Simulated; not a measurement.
**Equation of state of SrGaSiH**

```
Sr Ga Si H
1.0
     4.18810    0.00000    0.00000
    -2.09405    3.62700    0.00000
     0.00000    0.00000    5.00250
Sr Ga Si H
1 1 1 1
Direct
  0.00000 0.00000 0.00000
  0.66667 0.33333 0.54940
  0.33333 0.66667 0.44440
  0.66667 0.33333 0.90310
```

The conventional cell has a = 4.188 Å, b = 4.188 Å, c = 5.003 Å, α = 90.00°, β = 90.00°, γ = 120.00°. Sr (atom 1) has 3 H at 2.47 Å as nearest neighbours. Ga (atom 2) has 1 H at 1.77 Å as nearest neighbours. Around Si (atom 3) lie 3 Ga at 2.47 Å. H (atom 4) has 1 Ga at 1.77 Å as nearest neighbours.

The cell is COD entry 4124020, as deposited and not checked against the literature; nothing was relaxed.

Levels of theory: DFT, PBEsol, all-electron LAPW, scalar-relativistic; DFT, PBEsol, PAW with the program's default frozen-core files, scalar-relativistic.

For LAPW: a Γ-centred 7×7×5 k mesh, Fermi–Dirac smearing of 0.02 eV, basis error target 0.5 meV/atom, no spin polarisation. PAW takes a cutoff of 420 eV at this cell (files made with PBE, cores remade for this functional). The runs share mesh, smearing and spin set-up. Plane-wave (PAW) pressures include the program's estimate of the Pulay term.

The cell above is scaled evenly, with fractional coordinates and shape held.

| V/V(cell) | V (Å³/atom) | P, LAPW (GPa) | P, PAW (GPa) | gap on the k mesh, LAPW (eV) | free energy over the lowest listed, PAW (meV/atom) |
| --- | --- | --- | --- | --- | --- |
| 0.9400 | 17.857 | 1.30 | 1.31 | 0.63 | 1.5 |
| 0.9600 | 18.237 | -0.06 | -0.05 | 0.64 | 0.0 |
| 0.9800 | 18.617 | -1.28 | -1.27 | 0.65 | 1.6 |
| 0.9900 | 18.807 | -1.84 | -1.83 | 0.66 | 3.4 |
| 1.0000 | 18.997 | -2.37 | -2.36 | 0.66 | 5.9 |
| 1.0100 | 19.187 | -2.87 | -2.86 | 0.67 | 9.0 |
| 1.0200 | 19.377 | -3.34 | -3.33 | 0.68 | 12.7 |
| 1.0400 | 19.757 | -4.21 | -4.21 | 0.68 | 21.7 |
| 1.0600 | 20.137 | -4.99 | -4.99 | 0.69 | 32.6 |

Q: What do Birch–Murnaghan fits to the pressures give?

A: LAPW: V0 = 18.22 Å³/atom, B0 = 62 GPa, B0′ = 4.4; PAW: V0 = 18.22 Å³/atom, B0 = 62 GPa, B0′ = 4.4.

PAW's V0 lies 0.02 % from the all-electron value and its B0 0.0 %. With shape and internal coordinates held, B0 is an upper bound to the relaxed modulus.

Timing: 18 timed runs behind this (inputs of 4 atoms) took 3.8 s to 2.2 min of wall time each (median 34 s), on one thread of AMD EPYC 7R43 (Zen 3) or Intel Xeon 6975P-C (Granite Rapids). Launch command: `dft run input.yaml --threads 1 --pin off --max-ram 4096MiB --backend cpu --events-out ev --progress --plain --runs-dir out`. The hosts were shared, so the times are rough. The program was a development build.
